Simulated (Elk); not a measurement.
Files that Elk wrote for BiSe, in atomic units. Theory: Elk 11.2.3 with local patches, DFT, PBE, all-electron APW+lo, Dirac cores, scalar-relativistic bands.

```xyz
4
Lattice="2.9840 -2.9737 0.0000 2.9840 2.9737 0.0000 -2.9626 0.0000 12.5599" Properties=species:S:1:pos:R:3 pbc="T T T"
Bi    1.4737    0.0000    1.7105
Bi    1.5318    0.0000   10.8494
Se   -1.5040    0.0000   11.2703
Se    4.5095    0.0000    1.2896
```

Structure from Materials Project entry mp-1063764 (possibly hypothetical), not relaxed further.

The runs use a Γ-centred 7×7×3 k mesh, Fermi–Dirac smearing of 0.0272 eV, R·Kmax = 8 on the mean sphere radius, lmax = 10, no spin polarisation; no run of a second program bears this one out, and levels, gaps and moments can depend on Elk's basis and start.

LINENGY.OUT

```
Species : 1 (Bi), atom : 1
 APW functions :
  l = 0, energy derivative = 0 :   0.1500000000    
  l = 1, energy derivative = 0 :   0.1500000000    
  l = 2, energy derivative = 0 :   0.1500000000    
  l = 3, energy derivative = 0 :   0.1500000000    
  l = 4, energy derivative = 0 :   0.1500000000    
  l = 5, energy derivative = 0 :   0.1500000000    
  l = 6, energy derivative = 0 :   0.1500000000    
  l = 7, energy derivative = 0 :   0.1500000000    
  l = 8, energy derivative = 0 :   0.1500000000    
  l = 9, energy derivative = 0 :   0.1500000000    
  l = 10, energy derivative = 0 :   0.1500000000    
 local-orbital functions :
  l.o. = 1, l = 0, energy derivative = 0 :   0.1500000000    
  l.o. = 1, l = 0, energy derivative = 1 :   0.1500000000    
  l.o. = 2, l = 1, energy derivative = 0 :   0.1500000000    
  l.o. = 2, l = 1, energy derivative = 1 :   0.1500000000    
  l.o. = 3, l = 2, energy derivative = 0 :   0.1500000000    
  l.o. = 3, l = 2, energy derivative = 1 :   0.1500000000    
  l.o. = 4, l = 2, energy derivative = 0 :   0.1500000000    
  l.o. = 4, l = 2, energy derivative = 0 :  -0.8069568819    
  l.o. = 5, l = 0, energy derivative = 0 :   0.1500000000    
  l.o. = 5, l = 0, energy derivative = 0 :  -0.2267186405    
Species : 1 (Bi), atom : 2
 APW functions :
  l = 0, energy derivative = 0 :   0.1500000000    
  l = 1, energy derivative = 0 :   0.1500000000    
  l = 2, energy derivative = 0 :   0.1500000000    
  l = 3, energy derivative = 0 :   0.1500000000    
  l = 4, energy derivative = 0 :   0.1500000000    
  l = 5, energy derivative = 0 :   0.1500000000    
  l = 6, energy derivative = 0 :   0.1500000000    
  l = 7, energy derivative = 0 :   0.1500000000    
  l = 8, energy derivative = 0 :   0.1500000000    
  l = 9, energy derivative = 0 :   0.1500000000    
  l = 10, energy derivative = 0 :   0.1500000000    
 local-orbital functions :
  l.o. = 1, l = 0, energy derivative = 0 :   0.1500000000    
  l.o. = 1, l = 0, energy derivative = 1 :   0.1500000000    
  l.o. = 2, l = 1, energy derivative = 0 :   0.1500000000    
  l.o. = 2, l = 1, energy derivative = 1 :   0.1500000000    
  l.o. = 3, l = 2, energy derivative = 0 :   0.1500000000    
  l.o. = 3, l = 2, energy derivative = 1 :   0.1500000000    
  l.o. = 4, l = 2, energy derivative = 0 :   0.1500000000    
  l.o. = 4, l = 2, energy derivative = 0 :  -0.8069568819    
  l.o. = 5, l = 0, energy derivative = 0 :   0.1500000000    
  l.o. = 5, l = 0, energy derivative = 0 :  -0.2267186405    
Species : 2 (Se), atom : 1
 APW functions :
  l = 0, energy derivative = 0 :   0.1500000000    
  l = 1, energy derivative = 0 :   0.1500000000    
  l = 2, energy derivative = 0 :   0.1500000000    
  l = 3, energy derivative = 0 :   0.1500000000    
  l = 4, energy derivative = 0 :   0.1500000000    
  l = 5, energy derivative = 0 :   0.1500000000    
  l = 6, energy derivative = 0 :   0.1500000000    
  l = 7, energy derivative = 0 :   0.1500000000    
  l = 8, energy derivative = 0 :   0.1500000000    
  l = 9, energy derivative = 0 :   0.1500000000    
  l = 10, energy derivative = 0 :   0.1500000000    
 local-orbital functions :
  l.o. = 1, l = 0, energy derivative = 0 :   0.1500000000    
  l.o. = 1, l = 0, energy derivative = 1 :   0.1500000000    
  l.o. = 2, l = 1, energy derivative = 0 :   0.1500000000    
  l.o. = 2, l = 1, energy derivative = 1 :   0.1500000000    
  l.o. = 3, l = 2, energy derivative = 0 :   0.1500000000    
  l.o. = 3, l = 2, energy derivative = 1 :   0.1500000000    
  l.o. = 4, l = 2, energy derivative = 0 :   0.1500000000    
  l.o. = 4, l = 2, energy derivative = 0 :   -1.725313686    
  l.o. = 5, l = 0, energy derivative = 0 :   0.1500000000    
  l.o. = 5, l = 0, energy derivative = 0 :  -0.2891152079    
  l.o. = 6, l = 2, energy derivative = 0 :   0.1500000000    
  l.o. = 6, l = 2, energy derivative = 1 :   0.1500000000    
  l.o. = 6, l = 2, energy derivative = 2 :   0.1500000000    
Species : 2 (Se), atom : 2
 APW functions :
  l = 0, energy derivative = 0 :   0.1500000000    
  l = 1, energy derivative = 0 :   0.1500000000    
  l = 2, energy derivative = 0 :   0.1500000000    
  l = 3, energy derivative = 0 :   0.1500000000    
  l = 4, energy derivative = 0 :   0.1500000000    
  l = 5, energy derivative = 0 :   0.1500000000    
  l = 6, energy derivative = 0 :   0.1500000000    
  l = 7, energy derivative = 0 :   0.1500000000    
  l = 8, energy derivative = 0 :   0.1500000000    
  l = 9, energy derivative = 0 :   0.1500000000    
  l = 10, energy derivative = 0 :   0.1500000000    
 local-orbital functions :
  l.o. = 1, l = 0, energy derivative = 0 :   0.1500000000    
  l.o. = 1, l = 0, energy derivative = 1 :   0.1500000000    
  l.o. = 2, l = 1, energy derivative = 0 :   0.1500000000    
  l.o. = 2, l = 1, energy derivative = 1 :   0.1500000000    
  l.o. = 3, l = 2, energy derivative = 0 :   0.1500000000    
  l.o. = 3, l = 2, energy derivative = 1 :   0.1500000000    
  l.o. = 4, l = 2, energy derivative = 0 :   0.1500000000    
  l.o. = 4, l = 2, energy derivative = 0 :   -1.725313686    
  l.o. = 5, l = 0, energy derivative = 0 :   0.1500000000    
  l.o. = 5, l = 0, energy derivative = 0 :  -0.2891152079    
  l.o. = 6, l = 2, energy derivative = 0 :   0.1500000000    
  l.o. = 6, l = 2, energy derivative = 1 :   0.1500000000    
  l.o. = 6, l = 2, energy derivative = 2 :   0.1500000000
```

EFG.OUT

```
(electric field gradient tensor is in Cartesian coordinates)
Species :    1 (Bi), atom :    1
 EFG tensor :
  -1.370817050     -0.1513124977E-16 -0.4851034506    
 -0.1513124977E-16  -1.606409940      0.1384809962E-16
 -0.4851034506      0.1384809962E-16   2.977226990    
 trace :   0.2842170943E-13
 eigenvalues :
  -1.606409940      -1.424281753       3.030691693    
Species :    1 (Bi), atom :    2
 EFG tensor :
  -1.370817050     -0.1013525911E-16 -0.4851034506    
 -0.1013525911E-16  -1.606409940      0.1478496153E-16
 -0.4851034506      0.1478496153E-16   2.977226990    
 trace :   0.2087219286E-13
 eigenvalues :
  -1.606409940      -1.424281753       3.030691693    
Species :    2 (Se), atom :    1
 EFG tensor :
 -0.1599362719     -0.4974320784E-17 -0.1531664206    
 -0.4974320784E-17 -0.1426062327     -0.1602502994E-16
 -0.1531664206     -0.1602502994E-16  0.3025425046    
 trace :   0.1110223025E-14
 eigenvalues :
 -0.2060623593     -0.1426062327      0.3486685920    
Species :    2 (Se), atom :    2
 EFG tensor :
 -0.1599362719     -0.9418848920E-17 -0.1531664206    
 -0.9418848920E-17 -0.1426062327     -0.2508802093E-16
 -0.1531664206     -0.2508802093E-16  0.3025425046    
 trace :  -0.2720046410E-14
 eigenvalues :
 -0.2060623593     -0.1426062327      0.3486685920
```

EVALCORE.OUT

```
Species :    1 (Bi), atom :    1
 n =  1, l =  0, k =  1 :   -3326.477522    
 n =  2, l =  0, k =  1 :   -596.9786176    
 n =  2, l =  1, k =  1 :   -573.4666022    
 n =  2, l =  1, k =  2 :   -488.1996548    
 n =  3, l =  0, k =  1 :   -143.9449219    
 n =  3, l =  1, k =  1 :   -133.3425397    
 n =  3, l =  1, k =  2 :   -114.2500289    
 n =  3, l =  2, k =  2 :   -96.92157370    
 n =  3, l =  2, k =  3 :   -92.87508647    
 n =  4, l =  0, k =  1 :   -32.89718622    
 n =  4, l =  1, k =  1 :   -28.28983396    
 n =  4, l =  1, k =  2 :   -23.58476876    
 n =  4, l =  2, k =  2 :   -16.10425456    
 n =  4, l =  2, k =  3 :   -15.22631586    
 n =  4, l =  3, k =  3 :   -5.519663404    
 n =  4, l =  3, k =  4 :   -5.317880325    
 n =  5, l =  0, k =  1 :   -5.598006567    
 n =  5, l =  1, k =  1 :   -4.002424782    
 n =  5, l =  1, k =  2 :   -3.096734066    
Species :    1 (Bi), atom :    2
 n =  1, l =  0, k =  1 :   -3326.477522    
 n =  2, l =  0, k =  1 :   -596.9786176    
 n =  2, l =  1, k =  1 :   -573.4666022    
 n =  2, l =  1, k =  2 :   -488.1996548    
 n =  3, l =  0, k =  1 :   -143.9449219    
 n =  3, l =  1, k =  1 :   -133.3425397    
 n =  3, l =  1, k =  2 :   -114.2500289    
 n =  3, l =  2, k =  2 :   -96.92157370    
 n =  3, l =  2, k =  3 :   -92.87508647    
 n =  4, l =  0, k =  1 :   -32.89718622    
 n =  4, l =  1, k =  1 :   -28.28983396    
 n =  4, l =  1, k =  2 :   -23.58476876    
 n =  4, l =  2, k =  2 :   -16.10425456    
 n =  4, l =  2, k =  3 :   -15.22631586    
 n =  4, l =  3, k =  3 :   -5.519663404    
 n =  4, l =  3, k =  4 :   -5.317880325    
 n =  5, l =  0, k =  1 :   -5.598006567    
 n =  5, l =  1, k =  1 :   -4.002424782    
 n =  5, l =  1, k =  2 :   -3.096734066    
Species :    2 (Se), atom :    1
 n =  1, l =  0, k =  1 :   -459.1810176    
 n =  2, l =  0, k =  1 :   -58.81181170    
 n =  2, l =  1, k =  1 :   -52.73586260    
 n =  2, l =  1, k =  2 :   -51.20113598    
 n =  3, l =  0, k =  1 :   -7.617164239    
 n =  3, l =  1, k =  1 :   -5.539495167    
 n =  3, l =  1, k =  2 :   -5.323689584    
Species :    2 (Se), atom :    2
 n =  1, l =  0, k =  1 :   -459.1810176    
 n =  2, l =  0, k =  1 :   -58.81181170    
 n =  2, l =  1, k =  1 :   -52.73586260    
 n =  2, l =  1, k =  2 :   -51.20113598    
 n =  3, l =  0, k =  1 :   -7.617164239    
 n =  3, l =  1, k =  1 :   -5.539495167    
 n =  3, l =  1, k =  2 :   -5.323689584
```

(1) Convert the first atom's largest eigenvalue in EFG.OUT to Vzz in SI units.

(2) The reference level, the Fermi level, lies at 0.05366 Ha. How far below it, in eV, is the 4p1/2 level of the first atom?

Results:

(1) Elk prints second derivatives of an electron's potential energy, so Vzz = −(3.0307) × 9.7174×10²¹ V/m² = -29.45×10²¹ V/m².

(2) 771.27 eV.

Time and hardware: the Elk run behind this (4 atoms in its input) took 9.1 min of wall time on one thread of Intel Xeon Platinum 8259CL (Skylake/Cascade Lake). Launch command: `OMP_NUM_THREADS=1 elk`. The host was shared with other jobs, which can slow a run.
